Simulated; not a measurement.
TaF3, space group Pm-3m: a check of PAW against all-electron LAPW, run with the program's Python interface.

`paw_lapw.py`
```python
"""Checking the PAW result for TaF3 with LAPW."""

import dft as az
import numpy as np


def count_gap(report):
    # lowest empty less highest filled band, counting bands; zero where they overlap
    return max(report.get("gap_by_band_count_ev") or 0.0, 0.0)


def main() -> None:
    lattice = az.Lattice.of(
        (4.166646, 0.0, 0.0),
        (0.0, 4.166646, 0.0),
        (0.0, 0.0, 4.166646),
    )
    sites = [
        ("Ta", (0.0, 0.0, 0.0)),
        ("F", (0.0, 0.5, 0.0)),
        ("F", (0.5, 0.0, 0.0)),
        ("F", (0.0, 0.0, 0.5)),
    ]
    crystal = az.Crystal(lattice=lattice)
    for symbol, position in sites:
        crystal = crystal.atom(symbol, position)

    calc = crystal.calculation()
    calc = calc.functional(az.Functional.PBESOL).kpoints(5, 5, 5)
    calc = calc.occupations("fermi_dirac", width=0.15)
    calc = calc.stress()
    calc = calc.forces().band_table()
    variants = {
        "PAW": calc.pseudopotentials("paw"),
        "LAPW": calc.pseudopotentials("all_electron", lapw=True),
    }
    # totals differ by the cores that each treatment holds, so compare what does not depend on them
    rows = []
    for label, variant in variants.items():
        summary = variant.run(threads=1, pin="off").report
        levels = np.array(summary["eigenvalues_ev"][0]) - summary["fermi_energy_ev"]
        print(label, "levels at the first k-point near E_F:", np.round(levels[np.abs(levels) < 5], 3))
        rows.append((label, summary["n_electrons"], np.trace(summary["stress_gpa"]) / 3, count_gap(summary)))
    print("     treatment  electrons in bands           P GPa  gap by band count eV")
    for row in rows:
        print(f"{str(row[0]):>14s}  {row[1]:18.1f}  {row[2]:14.3f}  {row[3]:20.3f}")


if __name__ == "__main__":
    main()
```

How well do the two treatments of the cores agree on the pressure?

PAW gives -6.188 GPa and LAPW -6.076 GPa, 0.11 GPa apart. They took 0.6 and 9.8 s of processor time.

What the script printed:

Output of `python paw_lapw.py`:
```text
DeckWarning: basis.ecutwfc = 420 eV, auto-derived from the records' recommended cutoffs: set by Ta (normal level)
PAW levels at the first k-point near E_F: [-0.837 -0.837 -0.837  0.044  1.682  1.682]
LAPW levels at the first k-point near E_F: [-0.837 -0.837 -0.837  0.029  1.68   1.68 ]
     treatment  electrons in bands           P GPa  gap by band count eV
           PAW                34.0          -6.188                 0.000
          LAPW                72.0          -6.076                 0.000
```
(Warnings from the package without file and line.)

Notes:
- The run is spin-unpolarised.
- The computed bands are complete only to about 1.7 eV above the Fermi level.
- The mesh is modest for a metal, so energies can be off by several to tens of meV an atom and pressures by half a GPa or more; differences at equal mesh fare better.
- A Fermi-Dirac width this large means warm electrons, whose thermal share enters the free energy.
- A gap by band count of zero or less means overlapping bands, a metal.
- At these settings the cell as given stands under about -6 GPa, so it isn't at this functional's equilibrium volume.
- This cell is a computed structure, which may not be the phase found in nature.
- Gaps and levels are Kohn-Sham values on a finite set of k-points, without spin-orbit coupling.
- Pressure is positive in compression; the treatments may keep other shells as core, so totals and counts of electrons can differ.
- Finished in 11 s on 1 thread of Intel(R) Xeon(R) 6975P-C (Granite Rapids) (shared host), peak memory 0.63 GiB.

(A comment or docstring line of the script was reworded after the run, the code is as it ran; lines on the test bed's own set-up are left out of the output.)
